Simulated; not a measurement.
Runs of the program on MnPt. Symmetry: P4/mmm, No. 123, tetragonal system. The conventional cell has a = 2.830 Å, b = 2.830 Å, c = 3.660 Å, α = 90.00°, β = 90.00°, γ = 90.00°. Around Pt (site symmetry 4/mmm) lie 8 Mn at 2.71 Å and 4 Pt at 2.83 Å. Around Mn (site symmetry 4/mmm) lie 8 Pt at 2.71 Å and 4 Mn at 2.83 Å.

```tsv
task	level	potentials or basis	spin	U	cell	k mesh	cutoff (eV)	smearing	gap on the mesh (eV)	pressure (GPa)	moment (μB)
relaxation of cell and atoms	RPBE+D4	all-electron LAPW, scalar-relativistic	collinear, ferromagnetic start	-	relaxed	9 × 9 × 7	-	fermi-dirac 0.05 eV	-	0.0	4.43
elastic constants	PBEsol	all-electron LAPW, scalar-relativistic	collinear, ferromagnetic start	-	as given	7 × 7 × 5	285	fermi-dirac 0.05 eV	none	-4.4	4.11
single point	PBEsol+U	all-electron LAPW, scalar-relativistic	collinear, random start	Mn d U = 4.5 eV, Pt d U = 3.5 eV	as given	9 × 9 × 7	266	tetrahedron	none	(b)	4.73
band structure	PBEsol	all-electron LAPW, relativistic spinors	non-collinear, ferromagnetic start, SOC	-	as given	7 × 7 × 5	266	fermi-dirac 0.05 eV	-	-5.2	4.07
band structure	LDA	all-electron LAPW, scalar-relativistic	collinear, ferromagnetic start	-	as given	9 × 9 × 7	266	fermi-dirac 0.05 eV	-	-11.4	(a)
```

Alike in all rows: basis error allowed 0.001 eV/atom.

Q: Fill in the values left out.

A: (a) 4.00; (b) 13.4.

Caveats: the k mesh is thin for a metal, which can move the energy by tens of meV per atom (some runs); the magnetic state may not be the lowest (some runs); a metal's response needs a denser mesh (some runs); the cell is more than 3 GPa from zero pressure, which shifts response properties (some runs); elastic constants of metals need much finer meshes, so these are rough (some runs); U is the effective U less J, on atomic orbitals that reach past the spheres (some runs); the U is typed as a test and isn't derived for this compound (some runs).

A k mesh can miss the band edges, and rows without SOC leave out spin-orbit coupling on Pt.

A gap of «none» marks a metal or a gap under the smearing width.

Runs at the PBE level aren't shown here.

Wall times with 2 atoms in the input: PBEsol+U single point, 37 s; LDA band structure, 38 s; RPBE+D4 cell relaxation, 60 s; PBEsol band structure with spin-orbit coupling, 2.6 min; PBEsol elastic-constant run, 3.3 min. They ran on 2 threads of Arm Neoverse V1 or Intel Xeon 6975P-C (Granite Rapids). Launch command: `dft run input.yaml --threads 2 --pin off --max-ram 6144MiB --backend cpu --events-out ev --progress --plain --runs-dir out`. This isn't a like-for-like benchmark. The hosts were shared, and the program was a development build.
